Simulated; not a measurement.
A plane-wave DFT run (scalar-relativistic PAW potentials unless the input names others): input and command.

```yaml
crystal:
  lattice:
    - [4.92353383, 0.0, 0.0]
    - [0.0, 4.92353383, 0.0]
    - [0.0, 0.0, 2.56552546]
  atoms:
    - { symbol: Hf, position: [0.6734173004, 0.8265826996, 0.5] }
    - { symbol: Hf, position: [0.8265826996, 0.3265826996, 0.5] }
    - { symbol: Hf, position: [0.3265826996, 0.1734173004, 0.5] }
    - { symbol: Hf, position: [0.1734173004, 0.6734173004, 0.5] }
    - { symbol: Hf, position: [0.5, 0.5, 0.0] }
    - { symbol: Hf, position: [0.0, 0.0, 0.0] }
    - { symbol: Si, position: [0.6239492023, 0.1239492023, 0.0] }
    - { symbol: Si, position: [0.8760507977, 0.6239492023, 0.0] }
    - { symbol: Si, position: [0.1239492023, 0.3760507977, 0.0] }
    - { symbol: Si, position: [0.3760507977, 0.8760507977, 0.0] }
basis:
  ecutwfc: 420
kpoints:
  mp_grid: { grid: [6, 6, 10] }
hamiltonian:
  xc: pbe
scf:
  occupations: { method: gaussian, width: 0.1 }
  max_iter: 80
output:
  forces: true
  eigenvalues: true
  stress: true
```

```bash
dft run input.yaml --threads 1 --pin off --max-ram 2560MiB --backend cpu --events-out ev --progress --plain --runs-dir out
```

Abridged log:
```
Basis set: ecut = 420 eV, 1213 PW (Γ), exchange–correlation on 72×72×36 points (8 copies of the dense FFT grid, shifted against one another)
Bands: 104, of which v1, the nominal top of the filled ones, is band 86 counted from 1 (85 counted from 0)
Symmetry: 16 space group operations
k-points: 60 of 360
SCF iter   1: F=—  HF=-96715.482833 eV  |F-HF|=—  |Δ(HF+E_count)|=         —  Δρ=2.94e-1  dr2=5.56e1  ethr=1.77e-3  ⟨swp⟩=11.5  Hψ=38889  notcnv=0  defer=248
SCF iter   2: F=—  HF=-96709.645364 eV  |F-HF|=—  |Δ(HF+E_count)|=    5.84e0  Δρ=1.74e-1  dr2=1.82e1  ethr=1.77e-3  ⟨swp⟩=5.2  Hψ=16352  notcnv=0  defer=684
SCF iter   3: F=—  HF=-96709.047471 eV  |F-HF|=—  |Δ(HF+E_count)|=   5.98e-1  Δρ=8.41e-2  dr2=4.32e0  ethr=1.77e-3  ⟨swp⟩=5.8  Hψ=21821  notcnv=0  defer=670
SCF iter   4: F=—  HF=-96705.051230 eV  |F-HF|=—  |Δ(HF+E_count)|=    4.00e0  Δρ=2.75e-2  dr2=3.32e-1  ethr=1.77e-3  ⟨swp⟩=5.0  Hψ=21473  notcnv=0  defer=669
SCF iter   5: F=—  HF=-96705.203322 eV  |F-HF|=—  |Δ(HF+E_count)|=   1.52e-1  Δρ=7.53e-3  dr2=3.10e-2  ethr=1.93e-4  ⟨swp⟩=3.6  Hψ=17003  notcnv=0  defer=666
SCF iter   6: F=—  HF=-96705.161710 eV  |F-HF|=—  |Δ(HF+E_count)|=   4.16e-2  Δρ=7.11e-3  dr2=2.17e-2  ethr=1.80e-5  ⟨swp⟩=4.2  Hψ=17748  notcnv=0  defer=666
SCF iter   7: F=—  HF=-96705.146851 eV  |F-HF|=—  |Δ(HF+E_count)|=   1.49e-2  Δρ=2.41e-3  dr2=2.54e-3  ethr=1.26e-5  ⟨swp⟩=2.5  Hψ=11587  notcnv=0  defer=666
SCF iter   8: F=—  HF=-96705.147097 eV  |F-HF|=—  |Δ(HF+E_count)|=   2.46e-4  Δρ=5.63e-4  dr2=1.58e-4  ethr=1.48e-6  ⟨swp⟩=4.1  Hψ=13992  notcnv=0  defer=666
SCF iter   9: F=—  HF=-96705.147392 eV  |F-HF|=—  |Δ(HF+E_count)|=   2.95e-4  Δρ=1.31e-4  dr2=1.20e-5  ethr=9.16e-8  ⟨swp⟩=5.7  Hψ=18672  notcnv=0  defer=666
SCF iter  10: F=—  HF=-96705.147406 eV  |F-HF|=—  |Δ(HF+E_count)|=   1.38e-5  Δρ=2.37e-5  dr2=3.48e-7  ethr=6.96e-9  ⟨swp⟩=6.4  Hψ=16903  notcnv=1  defer=666
SCF iter  11: F=-96705.147407 eV  HF=-96705.147407 eV  |F-HF|=4.95e-8  |Δ(HF+E_count)|=   1.12e-6  Δρ=4.57e-6  dr2=7.23e-9  ethr=1.00e-12  ⟨swp⟩=15.5  Hψ=132743  notcnv=2
SCF 1 converged in 11 iterations: F = -96705.147407 eV  dr2 = 7.23e-9
SCF converged after 11 iterations
Free energy (F): -96705.147407 eV
Harris-Foulkes:  -96705.147407 eV  (|F-HF|=4.95e-8)
Internal energy: -96705.124684 eV  (E = F + TS)
E sigma→0 (E₀):  -96705.136045 eV
Entropy (-TS):   -0.022723 eV (-2.272 meV/atom)
Fermi energy:    53.667085 eV
--- Forces (eV/Å), atoms counted from 1 ---
  atom   1  Hf     2.42378334    -2.42378334     0.00000000
  atom   2  Hf    -2.42378334    -2.42378334     0.00000000
  atom   3  Hf    -2.42378334     2.42378334     0.00000000
  atom   4  Hf     2.42378334     2.42378334     0.00000000
  atom   5  Hf     0.00000000     0.00000000     0.00000000
  atom   6  Hf     0.00000000     0.00000000     0.00000000
  atom   7  Si     3.31435534     3.31435534     0.00000000
  atom   8  Si    -3.31435534     3.31435534     0.00000000
  atom   9  Si     3.31435534    -3.31435534     0.00000000
  atom  10  Si    -3.31435534    -3.31435534     0.00000000
--- Stress (GPa, compression-positive) ---
     1115.956335       0.000000       0.000000
        0.000000    1115.956335       0.000000
        0.000000       0.000000    1025.465139
  P = ⅓ Tr σ = 1085.7926 GPa (10857.926 kbar)
```

Problem. The run was meant for a cell not far from equilibrium. What should be changed?

Solution. The fault is a lattice far too small (lattice vectors times 0.700). Setting it back cures it. The run converged all the same, with an energy at zero smearing 17.4 eV/atom above the reference's, pressure 1085.79 GPa, largest force 4.687 eV/Å, no gap on the mesh, so convergence alone doesn't show that an input is right. A reference run of the cell with lattice vectors 7.0336 0.0000 0.0000; 0.0000 7.0336 0.0000; 0.0000 0.0000 3.6650 Å and the atoms in their places converged, and the end of its own relaxation has pressure -0.01 GPa, largest force 0.003 eV/Å, no gap on the mesh.

The run took 2.7 min on 1 thread of Arm Neoverse N1 (shared host), peak memory 0.59 GiB.